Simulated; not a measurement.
# Debugging a calculation of TiO

Someone meant to compute TiO with PBEsol, plane waves and PAW and wrote this input.

```yaml
crystal:
  lattice:
    - [2.8516080131, 0.0, 0.0]
    - [-1.4258040066, 2.469564981, 0.0]
    - [0.0, 0.0, 5.567503]
  atoms:
    - { symbol: Ti, position: [0.3333333333, 0.6666666667, 0.25] }
    - { symbol: Ti, position: [0.6666666667, 0.3333333333, 0.75] }
    - { symbol: O, position: [0.0, 0.0, 0.0] }
    - { symbol: O, position: [0.0, 0.0, 0.5] }
basis:
  ecutwfc: 420
kpoints:
  mp_grid: { grid: [18, 18, 8] }
hamiltonian:
  xc: pbesol
scf:
  occupations: { method: gaussian, width: 0.1 }
output:
  forces: true
  stress: true
  eigenvalues: true
magnetization:
  spin_orbit: true
```

Command:

```bash
dft run input.yaml --threads 1 --pin off --max-ram 2560MiB --backend cpu --events-out ev --progress --plain --runs-dir out
```

The program printed:

```text
Error: inconsistent input (magnetization.spin_orbit, magnetization.noncollinear): true requires noncollinear: true — spin–orbit coupling acts on 2-spinor wavefunctions; set both flags
```

Question: Name the fault and the cure.

Answer: The fault is spin-orbit coupling without non-collinear spin. The coupling acts on two-component spinors. The cure is the spin-orbit key removed, as no coupling was intended (to keep it, non-collinear spin must be switched on).

The change to the input:

```diff
-magnetization:
-  spin_orbit: true
```

Result of the mended run: a pressure of -10.00 GPa, no gap.

The mended run took 15 s on 1 thread of Intel(R) Xeon(R) Platinum 8259CL CPU @ 2.50GHz (Skylake/Cascade Lake) (shared host), peak memory 0.46 GiB.

This form isn't the usual stable structure of the compound.